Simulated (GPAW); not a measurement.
# AlPt (Pm-3m) in GPAW: notebook

Aim: see how the results for AlPt move with the level of theory and the settings. Levels: GLLB-SC, PBE. Tasks: single point, optical spectrum, energy-loss spectrum.

Program: GPAW 26.7.0. These are calculated values, not measurements. Logs are shortened: lines on timing, memory, paths and dates and some standing lists are left out, and cuts for length are marked. The log counts tension as positive stress, the text compression.

## Step 1: Starting point

It takes space group Pm-3m (No. 221, cubic). Conventional cell: a = 3.092 Å, b = 3.092 Å, c = 3.092 Å, α = 90.00°, β = 90.00°, γ = 90.00°. Pt (site symmetry m-3m) has 8 Al at 2.68 Å as nearest neighbours. Al (site symmetry m-3m) is surrounded by 8 Pt at 2.68 Å.

Measurements of this composition are mostly on another form, of space group No. 198.

## Step 2: Single point, GLLB-SC

Contents of run.py:

```python
from ase.dft.bandgap import bandgap
from ase.io import read, write
from gpaw import GPAW, PW

atoms = read('AlPt.cif')

calc = GPAW(mode=PW(500),
            xc='GLLBSC',
            kpts={'size': (7, 7, 7), 'gamma': True},
            occupations={'name': 'fermi-dirac', 'width': 0.05},
            nbands=20,
            maxiter=120,
            txt='gpaw.txt')
atoms.calc = calc
energy = atoms.get_potential_energy()
calc.write('gs.gpw')
write('result.traj', atoms)
print('Fermi level:', round(calc.get_fermi_level(), 4), 'eV')
print(f'Gap: {bandgap(calc)[0]:.4f} eV, direct: {bandgap(calc, direct=True)[0]:.4f} eV')
```

Contents of AlPt.cif:

```cif
data_AlPt
_cell_length_a 3.09154600
_cell_length_b 3.09154600
_cell_length_c 3.09154600
_cell_angle_alpha 90.00000000
_cell_angle_beta 90.00000000
_cell_angle_gamma 90.00000000
_space_group_name_H-M_alt 'P1'
_space_group_name_Hall 'P 1'
_space_group_IT_number 1
loop_
_space_group_symop_operation_xyz
'x,y,z'
loop_
_atom_site_label
_atom_site_type_symbol
_atom_site_symmetry_multiplicity
_atom_site_Wyckoff_symbol
_atom_site_fract_x
_atom_site_fract_y
_atom_site_fract_z
_atom_site_occupancy
Pt1 Pt 1 a 0.5000000000 0.5000000000 0.5000000000 1
Al1 Al 1 a 0.0000000000 0.0000000000 0.0000000000 1
```

Potentials or basis: the program's PAW data sets (release 1.2.1) made for this functional, pw.

On the command line:

```bash
$ OMP_NUM_THREADS=1 python run.py
```

gpaw.txt:

```text
___ ___ ___ _ _ _
 |   |   |_  | | | |
 | | | | | . | | | |
 |__ |  _|___|_____|  26.7.0
 |___|_|

Input parameters:
  kpts: {gamma: True,
         size: (7, 7, 7)}
  maxiter: 120
  mode: {ecut: 500.0,
         name: pw}
  nbands: 20
  occupations: {name: fermi-dirac,
                width: 0.05}
  xc: GLLBSC

System changes: positions, numbers, cell, pbc, initial_charges, initial_magmoms

Initialize ...

species:
  Pt:
    name:    Platinum
    Z:       78.0
    valence: 16
    core:    62
    charge:  0.0  # [|e|]
    compensation charges:
      type: gauss
      rc: 0.41  # [Å]
      lmax: 2
    cutoffs:
      filter: 2.26  # [Å]
      core: 2.26  # [Å]
    projectors
    | kind |    occ | energy [eV] | rcut [Å] |
    |------|--------|-------------|----------|
    |   6s |  1.000 |      -8.677 |    1.307 |
    |   5p |  6.000 |     -58.996 |    1.371 |
    |   6p |  0.000 |      -2.754 |    1.371 |
    |   5d |  9.000 |      -9.406 |    1.307 |
    |    s |        |      18.535 |    1.307 |
    |    d |        |      17.806 |    1.307 |

    Using partial waves for Pt as LCAO basis

  Al:
    name:    Aluminium
    Z:       13.0
    valence: 3
    core:    10
    charge:  0.0  # [|e|]
    compensation charges:
      type: gauss
      rc: 0.34  # [Å]
      lmax: 2
    cutoffs:
      filter: 1.91  # [Å]
      core: 2.36  # [Å]
    projectors
    | kind |    occ | energy [eV] | rcut [Å] |
    |------|--------|-------------|----------|
    |   3s |  2.000 |      -7.950 |    1.085 |
    |   3p |  1.000 |      -3.225 |    1.085 |
    |    s |        |      19.261 |    1.085 |
    |    p |        |      23.986 |    1.085 |
    |    d |        |       0.000 |    1.085 |

    Using partial waves for Al as LCAO basis

Reference energy: -506828.121260  # eV

Spin-paired calculation

Convergence criteria:
 Maximum [total energy] change in last 3 cyles: 0.0005 eV / valence electron
 Maximum integral of absolute [dens]ity change: 0.0001 electrons / valence electron
 Maximum integral of absolute [eigenst]ate change: 4e-08 eV^2 / valence electron
 Maximum number of scf [iter]ations: 120
 (Square brackets indicate name in SCF output, whereas a 'c' in
 the SCF output indicates the quantity has converged.)

Symmetries present (total): 48

  ( 1  0  0)  ( 1  0  0)  ( 1  0  0)  ( 1  0  0)  ( 1  0  0)  ( 1  0  0)
  ( 0  1  0)  ( 0  1  0)  ( 0  0  1)  ( 0  0  1)  ( 0  0 -1)  ( 0  0 -1)
  ( 0  0  1)  ( 0  0 -1)  ( 0  1  0)  ( 0 -1  0)  ( 0  1  0)  ( 0 -1  0)

  ( 1  0  0)  ( 1  0  0)  ( 0  1  0)  ( 0  1  0)  ( 0  1  0)  ( 0  1  0)
  ( 0 -1  0)  ( 0 -1  0)  ( 1  0  0)  ( 1  0  0)  ( 0  0  1)  ( 0  0  1)
  ( 0  0  1)  ( 0  0 -1)  ( 0  0  1)  ( 0  0 -1)  ( 1  0  0)  (-1  0  0)

  ( 0  1  0)  ( 0  1  0)  ( 0  1  0)  ( 0  1  0)  ( 0  0  1)  ( 0  0  1)
  ( 0  0 -1)  ( 0  0 -1)  (-1  0  0)  (-1  0  0)  ( 1  0  0)  ( 1  0  0)
  ( 1  0  0)  (-1  0  0)  ( 0  0  1)  ( 0  0 -1)  ( 0  1  0)  ( 0 -1  0)

  ( 0  0  1)  ( 0  0  1)  ( 0  0  1)  ( 0  0  1)  ( 0  0  1)  ( 0  0  1)
  ( 0  1  0)  ( 0  1  0)  ( 0 -1  0)  ( 0 -1  0)  (-1  0  0)  (-1  0  0)
  ( 1  0  0)  (-1  0  0)  ( 1  0  0)  (-1  0  0)  ( 0  1  0)  ( 0 -1  0)

  ( 0  0 -1)  ( 0  0 -1)  ( 0  0 -1)  ( 0  0 -1)  ( 0  0 -1)  ( 0  0 -1)
  ( 1  0  0)  ( 1  0  0)  ( 0  1  0)  ( 0  1  0)  ( 0 -1  0)  ( 0 -1  0)
  ( 0  1  0)  ( 0 -1  0)  ( 1  0  0)  (-1  0  0)  ( 1  0  0)  (-1  0  0)

  ( 0  0 -1)  ( 0  0 -1)  ( 0 -1  0)  ( 0 -1  0)  ( 0 -1  0)  ( 0 -1  0)
  (-1  0  0)  (-1  0  0)  ( 1  0  0)  ( 1  0  0)  ( 0  0  1)  ( 0  0  1)
  ( 0  1  0)  ( 0 -1  0)  ( 0  0  1)  ( 0  0 -1)  ( 1  0  0)  (-1  0  0)

  ( 0 -1  0)  ( 0 -1  0)  ( 0 -1  0)  ( 0 -1  0)  (-1  0  0)  (-1  0  0)
  ( 0  0 -1)  ( 0  0 -1)  (-1  0  0)  (-1  0  0)  ( 0  1  0)  ( 0  1  0)
  ( 1  0  0)  (-1  0  0)  ( 0  0  1)  ( 0  0 -1)  ( 0  0  1)  ( 0  0 -1)

  (-1  0  0)  (-1  0  0)  (-1  0  0)  (-1  0  0)  (-1  0  0)  (-1  0  0)
  ( 0  0  1)  ( 0  0  1)  ( 0  0 -1)  ( 0  0 -1)  ( 0 -1  0)  ( 0 -1  0)
  ( 0  1  0)  ( 0 -1  0)  ( 0  1  0)  ( 0 -1  0)  ( 0  0  1)  ( 0  0 -1)

343 k-points: 7 x 7 x 7 Monkhorst-Pack grid
20 k-points in the irreducible part of the Brillouin zone
       k-points in crystal coordinates                weights
   0:     0.00000000    0.00000000    0.00000000          1/343
   1:     0.14285714    0.00000000    0.00000000          6/343
   2:     0.14285714    0.14285714    0.00000000         12/343
   3:     0.14285714    0.14285714    0.14285714          8/343
   4:     0.28571429    0.00000000    0.00000000          6/343
   5:     0.28571429    0.14285714    0.00000000         24/343
   6:     0.28571429    0.14285714    0.14285714         24/343
   7:     0.28571429    0.28571429    0.00000000         12/343
   8:     0.28571429    0.28571429    0.14285714         24/343
   9:     0.28571429    0.28571429    0.28571429          8/343
          ...
  19:     0.42857143    0.42857143    0.42857143          8/343

Wave functions: Plane wave expansion
  Cutoff energy: 500.000 eV
  Number of coefficients (min, max): 738, 764
  Pulay-stress correction: 0.000000 eV/Ang^3 (de/decut=0.000000)
  Using FFTW library
  ScaLapack parameters: grid=1x1, blocksize=None
  Wavefunction extrapolation:
    Improved wavefunction reuse through dual PAW basis

Occupation numbers: Fermi-Dirac:
  width: 0.0500  # eV

Eigensolver
   Davidson(niter=2)

Densities:
  Coarse grid: 16*16*16 grid
  Fine grid: 32*32*32 grid
  Total Charge: 0.000000

Density mixing:
  Method: separate
  Backend: msr1
  Linear mixing parameter: 0.05
  old densities: 10
  Width of damping distribution: 1.1
  Damping of long wavelength oscillations: 20

Hamiltonian:
  XC and Coulomb potentials evaluated on a 32*32*32 grid
  Using the GLLBSC Exchange-Correlation functional
  External potential:
    NoExternalPotential

XC parameters: GLLBSC functional being used consists of
  -----------------------------------------------------------------------
  | Weight | Module     | Description                                   |
  -----------------------------------------------------------------------
  |  1.000 | SCREENING  | GGA_X_PBE_SOL with 2 nearest neighbor stencil |
  |  1.000 | RESPONSE   | eps=0.0500 eV                                 |
  |  1.000 | XC         | GGA_C_PBE_SOL with 2 nearest neighbor stencil |
  -----------------------------------------------------------------------

Number of atoms: 2
Number of atomic orbitals: 16
Number of bands in calculation: 20
Number of valence electrons: 19
Bands to converge: occupied

... initialized

Initializing position-dependent things.

Density initialized from atomic densities
Creating initial wave functions:
  16 bands from LCAO basis set
  4 bands from random numbers

   .-------.
  /|       |
 * |       |
 | |  Pt   |
 | .-------.
 |/       /
 Al------*

Atomic positions and initial magnetic moments

Positions:
   0 Pt     1.545773    1.545773    1.545773    ( 0.0000,  0.0000,  0.0000)
   1 Al     0.000000    0.000000    0.000000    ( 0.0000,  0.0000,  0.0000)

Unit cell:
           periodic     x           y           z      points  spacing
  1. axis:    yes    3.091546    0.000000    0.000000    16     0.1932
  2. axis:    yes    0.000000    3.091546    0.000000    16     0.1932
  3. axis:    yes    0.000000    0.000000    3.091546    16     0.1932

  Lengths:   3.091546   3.091546   3.091546
  Angles:   90.000000  90.000000  90.000000

Effective grid spacing dv^(1/3) = 0.1932

iter:   1   -14.428771
iter:   2   -13.926021   -1.35  -1.28
iter:   3   -13.682978   -2.93  -1.42
iter:   4   -13.162062   -2.88  -1.53
iter:   5   -12.973398   -3.13  -1.92
iter:   6   -13.022401   -3.61  -2.41
iter:   7   -13.026637   -5.32  -2.43
iter:   8   -13.026471c  -4.82  -2.48
iter:   9   -13.022530c  -5.89  -2.69
iter:  10   -13.010821   -4.75  -2.76
iter:  11   -13.009338   -5.71  -3.52
iter:  12   -13.008984c  -7.16  -4.40c
iter:  13   -13.009004c  -8.16c -4.65c

Converged after 13 iterations.

Dipole moment: (0.000000, 0.000000, 0.000000) |e|*Ang

Energy contributions relative to reference atoms: (reference = -506828.121260)

Kinetic:        +46.093963
Potential:      -42.835384
External:        +0.000000
XC:             -15.651881
Entropy (-ST):   -0.003635
Local:           -0.613884
SIC:             +0.000000
--------------------------
Free energy:    -13.010822
Extrapolated:   -13.009004

GLLBSC response reference energy: 10.17942 eV (from Fermi level)

Showing only first 2 kpts
 Kpt  Band  Eigenvalues  Occupancy
  0     7      7.03391    2.00000
  0     8      7.03391    2.00000
  0     9     14.31830    0.00000
  0    10     14.31830    0.00000

  1     7      6.73199    2.00000
  1     8      7.06594    2.00000
  1     9     12.47326    0.00000
  1    10     14.94862    0.00000

Fermi level: 10.17925

No gap
No difference between direct/indirect transitions
Writing to gs.gpw (mode='')
```

It took 6.7 s on 1 thread of Arm Neoverse V1, shared host; peak memory 0.13 GiB.

What came out:

- Band gap on the k mesh, Kohn-Sham part alone: none (metal or under the smearing width)

Levels at points of the mesh, in eV from the Fermi level:
```
           k point  band 5  band 6  band 7  band 8  band 9  band 10  band 11  band 12  band 13  band 14
(0.00, 0.00, 0.00)   -6.00   -6.00   -3.15   -3.15   -3.15     4.14     4.14     4.14     9.34     9.34
```

Caveat: a model potential gives levels but no total energy.

[end of part 1 of 3]
